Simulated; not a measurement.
Crystal: GaP.

```
Ga P
1.0
     3.84172    0.00000    0.00000
    -1.92086    3.32703    0.00000
     0.00000    0.00000    6.33293
Ga P
2 2
Direct
  0.33333 0.66667 0.00005
  0.66667 0.33333 0.50005
  0.33333 0.66667 0.37395
  0.66667 0.33333 0.87395
```

Measurements of this composition are mostly on another form, of space group No. 216.

| Property | Result |
| --- | --- |
| Program | unnamed code |
| Task | relaxation of cell and atoms |
| Functional | revPBE |
| Dispersion | D4 |
| Potentials or basis | built-in PAW |
| Cutoff | 420 eV (not typed: the program's choice for these potentials) |
| k mesh | 8 × 8 × 4 |
| Occupations | fermi-dirac, width 0.05 eV |
| Spin | no spin polarisation |

At the start: volume 20.24 Å³/atom.

Q: How do energy, volume and symmetry change on relaxing?

A: It ends after 5 steps and the volume is 19.74 Å³/atom (-2.5 %); space group P6_3mc (No. 186, to 0.05 Å).

The path:
| step | energy change (eV) | largest force (eV/Å) | volume (Å³) |
| --- | --- | --- | --- |
| 1 | 0.0000 | 0.0155 | 80.94 |
| 2 | -0.0126 | 0.0037 | 79.51 |
| 3 | -0.0139 | 0.0009 | 78.92 |
| 4 | -0.0139 | 0.0003 | 78.95 |
| 5 | -0.0133 | 0.0003 | 78.95 |

Final structure:
```
CELL_PARAMETERS angstrom
3.80778 0.00000 0.00000
-1.90389 3.29763 0.00000
0.00000 0.00000 6.28713
ATOMIC_POSITIONS crystal
Ga 0.33333 0.66667 0.00037
Ga 0.66667 0.33333 0.50037
P 0.33333 0.66667 0.37363
P 0.66667 0.33333 0.87363
```

Caveat: the plane-wave basis is chosen anew once the cell has moved, so the energies of steps on either side of that aren't comparable; the PAW data sets come from PBE, with cores solved anew for the run's functional, which leaves a small shift of forces and pressure.

The revPBE+D4 cell relaxation behind this (4 atoms in its input) took 3.4 s (wall time) on 2 threads of AMD EPYC 9R45 (Zen 5), with a peak memory of 0.42 GiB. The command was `dft run input.yaml --threads 2 --pin off --max-ram 5632MiB --backend cpu --events-out ev --progress --plain --runs-dir out`. The host was shared, and the program was a development build.
